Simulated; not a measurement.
A run of the program:

File input:

```
crystal:
  lattice:
    - [2.671606, 0.0, 0.0]
    - [0.0, 2.671606, 0.0]
    - [0.0, 0.0, 2.131882]
  atoms:
    - { symbol: O, position: [0.5, 0.5, 0.5] }
    - { symbol: Li, position: [0.0, 0.0, 0.0] }
hamiltonian:
  xc: r2scan50
  pseudopotentials: { kind: paw }
kpoints:
  mp_grid: { grid: [5, 5, 6] }
scf:
  occupations: { method: fermi_dirac, width: 0.05 }
output:
  forces: true
  stress: true
  eigenvalues: true
```

Hardware: 1 × NVIDIA H100 80GB HBM3 with 2 threads of AMD EPYC 7R13 Processor (Zen 3) (shared host).

Q: Estimate the wall time of this run.

A: Wall time 4.2 s on 1 × NVIDIA H100 80GB HBM3 with 2 threads of AMD EPYC 7R13 Processor (Zen 3), with other jobs on the host, peak memory 1.5 GiB. Counts: scf iterations 26, plane waves 379, k points 24, bands 9.
